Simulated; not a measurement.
The system is LuHg.

```
Hg Lu
1.0
     3.60700    0.00000    0.00000
     0.00000    3.60700    0.00000
     0.00000    0.00000    3.60700
Hg Lu
1 1
Direct
  0.00000 0.00000 0.00000
  0.50000 0.50000 0.50000
```

Base run:

- Program: an electronic-structure code
- Functional: PBEsol
- Potentials or basis: built-in PAW
- Cutoff: 420 eV (not typed: the program's choice for these potentials)
- k mesh: 7 × 7 × 7
- Occupations: fermi-dirac, width 0.05 eV
- Spin: spin-orbit coupling, no magnetisation

Its results: band gap on the k mesh none (metal or under the smearing width); pressure -2.3 GPa.

Problem. The run is repeated on the same cell with these changes: spin from spin-orbit coupling, no magnetisation to no spin polarisation; potential files from those of the base run to others of the same set. What comes out?

Solution. Band gap on the k mesh none (metal or under the smearing width); pressure -1.3 GPa.

Caveats: the PAW data sets come from PBE, with cores solved anew for the run's functional, which leaves a small shift of forces and pressure; spin-orbit coupling is left out, which moves the levels of the heavy elements (some runs).

Wall-clock times with 2 atoms in the input: PBEsol band structure, 3.7 s; PBEsol band structure with spin-orbit coupling, 29 s. They ran on 2 threads of Arm Neoverse V1. This isn't a like-for-like benchmark. The hosts were shared with other jobs. The program was a development build.
